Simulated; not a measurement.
# Sr: equation of state, part 2 of 2

Aim: scale the cell of Sr up and down at fixed shape and fractional positions, and get the equilibrium volume and bulk modulus with LAPW, PAW and all-electron datasets made for the crystal.

DFT r²SCAN; a Materials Project cell. «Crystal datasets» are all-electron PAW datasets made for this crystal.

## Step 7: Volume × 1.025, LAPW

This is Sr in the bcc structure; at room conditions it is fcc.

input.yaml reads:

```yaml
crystal:
  lattice:
    - [-2.4220675953, 2.4220675953, 2.4220675953]
    - [2.4220675953, -2.4220675953, 2.4220675953]
    - [2.4220675953, 2.4220675953, -2.4220675953]
  atoms:
    - { symbol: Sr, position: [0.0, 0.0, 0.0] }
kpoints:
  mp_grid: { grid: [10, 10, 10] }
scf:
  occupations: { method: fermi_dirac, width: 0.05 }
hamiltonian:
  xc: r2scan
  pseudopotentials: { kind: all_electron, lapw: { basis_error: 0.0005 } }
output:
  forces: true
  stress: true
  eigenvalues: true
```

Command:

```
$ dft run input.yaml --threads 1 --pin off --max-ram 2048MiB --backend cpu --events-out ev --progress --plain --runs-dir out
```

Output (excerpt; [...] marks lines left out):

```text
LAPW: plane waves up to 4.626 Å⁻¹, error target 5.0e-4 eV per atom; small_component_spin mean_spin; Sr in spheres of 2.098 Å, 20 of its electrons in bands, Dirac shells []
[...]
Pseudopotentials: kind: all_electron
Pseudopotential: Sr, LAPW, valence charge 20, Koelling and Harmon's equation, gaussian nucleus
Functional definition: r2SCAN
[...]
Crystal: 1 atoms, lattice volume = 56.835 Å³
Basis set: ecut = 81.52292322804956 eV, 87 PW (Γ), exchange–correlation at level 3
Bands: 14, of which v1, the nominal top of the filled ones, is band 10 counted from 1 (9 counted from 0)
Symmetry: 48 space group operations
Space group: Im-3m (ITA 229), of the structure as read, at distance tolerance 3.8e-5 Å
k-points: 47 of 1000
[...]
SCF iter   1: F=—  HF=-86533.408098 eV  |F-HF|=—  |Δ(HF+E_count)|=         —  Δρ=3.60e-3  dr2=1.27e-2  dr2_τ=2.47e-3  ethr=6.31e-5  ⟨swp⟩=3.6  Hψ=4363  notcnv=0
[...]
the basis was enlarged: its passes take 1.3 MiB over the memory plan, 1 of 1 planned eigensolver slots
[...]
SCF iter   8: F=-86533.481166 eV  HF=-86533.481166 eV  |F-HF|=3.69e-8  |Δ(HF+E_count)|=   2.13e-7  Δρ=4.58e-6  dr2=1.25e-8  dr2_τ=4.57e-12  ethr=8.74e-10  ⟨swp⟩=3.0  Hψ=2105  notcnv=0
[...]
SCF converged after 8 iterations
Free energy (F): -86533.481166 eV
[...]
E sigma→0 (E₀):  -86533.474854 eV
Entropy (-TS):   -0.012625 eV (-12.625 meV/atom)
Fermi energy:    5.757808 eV
[...]
--- Forces (eV/Å), atoms counted from 1 ---
  atom   1  Sr     0.00000000    -0.00000000     0.00000000
[...]
--- Stress (GPa, compression-positive) ---
       -0.193733      -0.000000       0.000000
       -0.000000      -0.193733       0.000000
        0.000000       0.000000      -0.193733
  P = ⅓ Tr σ = -0.1937 GPa (-1.937 kbar)
--- Band table (eV; the first three rows and the last of 47) ---
  k-point 0: bands = ["-119.9657", "-119.9657", "-119.9657", "-119.9652", "-119.9652", "-32.2766", "-13.5396", "-13.5396", "-13.5396", "1.9451", "8.4572", "8.4572", "8.4572", "9.7775"]
[...]
```

Wall time 4.3 s (1 thread of Arm Neoverse V1, shared host); peak memory 0.25 GiB.

Result: pressure -0.19 GPa; no gap.

## Step 8: Volume × 1.025, PAW

input.yaml: that of step 7 with these lines changed.

```diff
@@ -13,3 +13,3 @@
   xc: r2scan
-  pseudopotentials: { kind: all_electron, lapw: { basis_error: 0.0005 } }
+  pseudopotentials: { kind: paw }
 output:
@@ -18 +18,6 @@
   eigenvalues: true
+  efg: { contact_densities: true }
+  write_density: true
+  write_potential: true
+  elf: true
+  volumetric_format: npy
```

Command:

```
$ dft run input.yaml --threads 1 --pin off --max-ram 2048MiB --backend cpu --events-out ev --progress --plain --runs-dir out
```

Output (excerpt; [...] marks lines left out):

```text
Sr: output.efg is read without spin–orbit coupling, which moves field gradients at and beside such atoms by some per cent and up to a factor of two; PAW files take it under magnetization.noncollinear and magnetization.spin_orbit
[...]
[... 3 set-up lines as earlier in the session ...]
[...]
Crystal: 1 atoms, lattice volume = 56.835 Å³
Basis set: ecut = 500 eV, 1481 PW (Γ), exchange–correlation on 128×128×128 points (64 copies of the dense FFT grid, shifted against one another)
Bands: 9, of which v1, the nominal top of the filled ones, is band 5 counted from 1 (4 counted from 0)
[... 2 set-up lines as earlier in the session ...]
k-points: 47 of 1000
[...]
SCF converged after 6 iterations
Free energy (F): -3555.109886 eV
[...]
E sigma→0 (E₀):  -3555.103580 eV
Entropy (-TS):   -0.012612 eV (-12.612 meV/atom)
Fermi energy:    4.892356 eV
[...]
--- Forces (eV/Å), atoms counted from 1 ---
  atom   1  Sr    -0.00000000     0.00000000     0.00000000
[...]
--- Stress (GPa, compression-positive) ---
       -0.191614       0.000000       0.000000
        0.000000      -0.191614       0.000000
       -0.000000      -0.000000      -0.191614
  P = ⅓ Tr σ = -0.1916 GPa (-1.916 kbar)
--- PAW observables at the nuclei: V_zz in 10²¹ V/m², potentials from the cell's mean, atoms counted from 1 ---
  atom   1  Sr V_zz =    -0.000000   η = 0.0000   by run symmetry: forbidden
            electrostatic potential = -5502.895488 V   contact ρ = 400776.186319 e/Å³
--- Band table (eV; the first three rows and the last of 47) ---
  k-point 0: bands = ["-33.1381", "-14.4019", "-14.4019", "-14.4019", "1.0809", "7.5926", "7.5926", "7.5926", "8.9121"]
[...]
```

Wall time 6.3 s (1 thread of Arm Neoverse V1, shared host); peak memory 0.44 GiB.

Read from it: pressure -0.19 GPa; no gap.

## Step 9: Volume × 1.05, LAPW

input.yaml reads:

```yaml
crystal:
  lattice:
    - [-2.4416012421, 2.4416012421, 2.4416012421]
    - [2.4416012421, -2.4416012421, 2.4416012421]
    - [2.4416012421, 2.4416012421, -2.4416012421]
  atoms:
    - { symbol: Sr, position: [0.0, 0.0, 0.0] }
kpoints:
  mp_grid: { grid: [10, 10, 10] }
scf:
  occupations: { method: fermi_dirac, width: 0.05 }
hamiltonian:
  xc: r2scan
  pseudopotentials: { kind: all_electron, lapw: { basis_error: 0.0005 } }
output:
  forces: true
  stress: true
  eigenvalues: true
```

Command:

```
$ dft run input.yaml --threads 1 --pin off --max-ram 2048MiB --backend cpu --events-out ev --progress --plain --runs-dir out
```

Output (excerpt; [...] marks lines left out):

```text
LAPW: plane waves up to 4.576 Å⁻¹, error target 5.0e-4 eV per atom; small_component_spin mean_spin; Sr in spheres of 2.114 Å, 20 of its electrons in bands, Dirac shells []
[...]
[... 3 set-up lines as earlier in the session ...]
[...]
Crystal: 1 atoms, lattice volume = 58.222 Å³
Basis set: ecut = 79.79243198328051 eV, 87 PW (Γ), exchange–correlation at level 3
Bands: 14, of which v1, the nominal top of the filled ones, is band 10 counted from 1 (9 counted from 0)
[... 1 set-up line as earlier in the session ...]
Space group: Im-3m (ITA 229), of the structure as read, at distance tolerance 3.9e-5 Å
k-points: 47 of 1000
[...]
SCF iter   1: F=—  HF=-86533.404682 eV  |F-HF|=—  |Δ(HF+E_count)|=         —  Δρ=3.58e-3  dr2=1.31e-2  dr2_τ=2.30e-3  ethr=6.50e-5  ⟨swp⟩=3.6  Hψ=4363  notcnv=0
[...]
the basis was enlarged: its passes take 1.1 MiB over the memory plan, 1 of 1 planned eigensolver slots
[...]
SCF iter   8: F=-86533.478516 eV  HF=-86533.478516 eV  |F-HF|=3.76e-8  |Δ(HF+E_count)|=   2.12e-7  Δρ=4.50e-6  dr2=1.30e-8  dr2_τ=1.19e-11  ethr=1.03e-9  ⟨swp⟩=2.9  Hψ=2103  notcnv=0
[...]
SCF converged after 8 iterations
Free energy (F): -86533.478516 eV
[...]
E sigma→0 (E₀):  -86533.471831 eV
Entropy (-TS):   -0.013369 eV (-13.369 meV/atom)
Fermi energy:    5.576460 eV
[...]
--- Forces (eV/Å), atoms counted from 1 ---
  atom   1  Sr     0.00000000    -0.00000000     0.00000000
[...]
--- Stress (GPa, compression-positive) ---
       -0.419597      -0.000000       0.000000
       -0.000000      -0.419597      -0.000000
        0.000000      -0.000000      -0.419597
  P = ⅓ Tr σ = -0.4196 GPa (-4.196 kbar)
--- Band table (eV; the first three rows and the last of 47) ---
  k-point 0: bands = ["-120.2059", "-120.2059", "-120.2059", "-120.2054", "-120.2054", "-32.5107", "-13.7763", "-13.7763", "-13.7763", "1.7995", "8.2423", "8.2423", "8.2423", "9.5408"]
[...]
```

Run time: 3.9 s. Hardware: 1 thread of Arm Neoverse V1, shared host; peak memory 0.25 GiB.

Read from it: pressure -0.42 GPa; no gap.

## Step 10: Volume × 1.05, PAW

input.yaml: that of step 9 with these lines changed.

```diff
@@ -13,3 +13,3 @@
   xc: r2scan
-  pseudopotentials: { kind: all_electron, lapw: { basis_error: 0.0005 } }
+  pseudopotentials: { kind: paw }
 output:
@@ -18 +18,2 @@
   eigenvalues: true
+  efg: { contact_densities: true }
```

Command:

```
$ dft run input.yaml --threads 1 --pin off --max-ram 2048MiB --backend cpu --events-out ev --progress --plain --runs-dir out
```

Output (excerpt; [...] marks lines left out):

```text
Sr: output.efg is read without spin–orbit coupling, which moves field gradients at and beside such atoms by some per cent and up to a factor of two; PAW files take it under magnetization.noncollinear and magnetization.spin_orbit
[...]
[... 3 set-up lines as earlier in the session ...]
[...]
Crystal: 1 atoms, lattice volume = 58.222 Å³
Basis set: ecut = 500 eV, 1481 PW (Γ), exchange–correlation on 128×128×128 points (64 copies of the dense FFT grid, shifted against one another)
Bands: 9, of which v1, the nominal top of the filled ones, is band 5 counted from 1 (4 counted from 0)
[... 2 set-up lines as earlier in the session ...]
k-points: 47 of 1000
[...]
SCF converged after 6 iterations
Free energy (F): -3555.107238 eV
[...]
E sigma→0 (E₀):  -3555.100559 eV
Entropy (-TS):   -0.013359 eV (-13.359 meV/atom)
Fermi energy:    4.731771 eV
[...]
--- Forces (eV/Å), atoms counted from 1 ---
  atom   1  Sr     0.00000000     0.00000000     0.00000000
[...]
--- Stress (GPa, compression-positive) ---
       -0.416799      -0.000000       0.000000
       -0.000000      -0.416799       0.000000
        0.000000       0.000000      -0.416799
  P = ⅓ Tr σ = -0.4168 GPa (-4.168 kbar)
--- PAW observables at the nuclei: V_zz in 10²¹ V/m², potentials from the cell's mean, atoms counted from 1 ---
  atom   1  Sr V_zz =    +0.000000   η = 0.0000   by run symmetry: forbidden
            electrostatic potential = -5502.654170 V   contact ρ = 400775.812305 e/Å³
--- Band table (eV; the first three rows and the last of 47) ---
  k-point 0: bands = ["-33.3515", "-14.6181", "-14.6181", "-14.6181", "0.9561", "7.3982", "7.3982", "7.3982", "8.6959"]
[...]
```

Run time: 5.8 s. Hardware: 1 thread of Arm Neoverse V1, shared host; peak memory 0.44 GiB.

Read from it: pressure -0.42 GPa; no gap.

## Step 11: Volume × 1.05, crystal datasets

input.yaml: that of step 10 with these lines changed.

```diff
@@ -13,3 +13,3 @@
   xc: r2scan
-  pseudopotentials: { kind: paw }
+  pseudopotentials: { kind: all_electron, datasets: crystal }
 output:
```

Command:

```
$ dft run input.yaml --threads 1 --pin off --max-ram 2048MiB --backend cpu --events-out ev --progress --plain --runs-dir out
```

Output (excerpt; [...] marks lines left out):

```text
[...]
Sr: output.efg is read without spin–orbit coupling, which moves field gradients at and beside such atoms by some per cent and up to a factor of two; PAW files take it under magnetization.noncollinear and magnetization.spin_orbit
[...]
[... 1 set-up line as earlier in the session ...]
Pseudopotential: Sr, paw, valence charge 10, recommended cutoff 200 eV (normal), Koelling and Harmon's equation, gaussian nucleus
[... 1 set-up line as earlier in the session ...]
[...]
Crystal: 1 atoms, lattice volume = 58.222 Å³
Basis set: ecut = 200 eV, 369 PW (Γ), exchange–correlation on 81×81×81 points (27 copies of the dense FFT grid, shifted against one another)
Bands: 9, of which v1, the nominal top of the filled ones, is band 5 counted from 1 (4 counted from 0)
[... 2 set-up lines as earlier in the session ...]
k-points: 47 of 1000
[...]
In the spheres:  the bands' charges fall short by 6.4e-6 e at most (sound up to 1e-3)
Fermi energy:    5.576559 eV
[...]
  The terms above E_closure are by the made datasets' own strengths, without shells solved beside the bands.
--- Forces (eV/Å), atoms counted from 1 ---
  atom   1  Sr     0.00000000    -0.00000000     0.00000000
[...]
--- Stress (GPa, compression-positive) ---
       -0.420801       0.000000       0.000000
       -0.000000      -0.420801      -0.000000
       -0.000000       0.000000      -0.420801
  P = ⅓ Tr σ = -0.4208 GPa (-4.208 kbar)
--- PAW observables at the nuclei: V_zz in 10²¹ V/m², potentials from the cell's mean, atoms counted from 1 ---
  atom   1  Sr V_zz =    +0.000000   η = 0.0000   by run symmetry: forbidden
            electrostatic potential = -5503.245233 V   contact ρ = 400533.955873 e/Å³
--- Band table (eV; the first three rows and the last of 47) ---
  k-point 0: bands = ["-32.5104", "-13.7761", "-13.7761", "-13.7761", "1.8003", "8.2422", "8.2422", "8.2422"]
[...]
```

Run time: 6.3 s. Hardware: 1 thread of Arm Neoverse V1, shared host; peak memory 0.36 GiB.

In short: pressure -0.42 GPa; no gap.

## Step 12: All volumes together

The rows at scale 1 come from earlier runs of the unscaled cell with the same settings.

```
          method  volume (Å³/atom)  F above the lowest (meV/atom)  pressure (GPa)
            LAPW            52.677                            6.1            0.67
            LAPW            54.063                            1.7            0.34
            LAPW            55.449                            0.0            0.06
            LAPW            56.835                            0.6           -0.19
            LAPW            58.222                            3.3           -0.42
             PAW            52.677                            6.1            0.68
             PAW            54.063                            1.7            0.35
             PAW            55.449                            0.0            0.06
             PAW            56.835                            0.6           -0.19
             PAW            58.222                            3.2           -0.42
crystal datasets            52.677                              –            0.67
crystal datasets            55.449                              –            0.06
crystal datasets            58.222                              –           -0.42
```

## Step 13: What came out

This closing draws on all 2 parts.

| quantity | value |
| --- | --- |
| equilibrium volume (LAPW) | 55.752 Å³/atom |
| bulk modulus (LAPW) | 10.6 GPa |
| its pressure derivative (LAPW) | 4.1 |
| equilibrium volume (PAW) | 55.763 Å³/atom |
| bulk modulus (PAW) | 10.5 GPa |
| its pressure derivative (PAW) | 4.1 |

**Reading.** By LAPW, the pressure vanishes at 55.75 Å³/atom (+0.5 % from the starting cell) and the bulk modulus there is 10.6 GPa (Birch-Murnaghan, third order). PAW's volume lies +0.02 % and its modulus -0.1 % from LAPW's. No thermal or zero-point expansion is included.
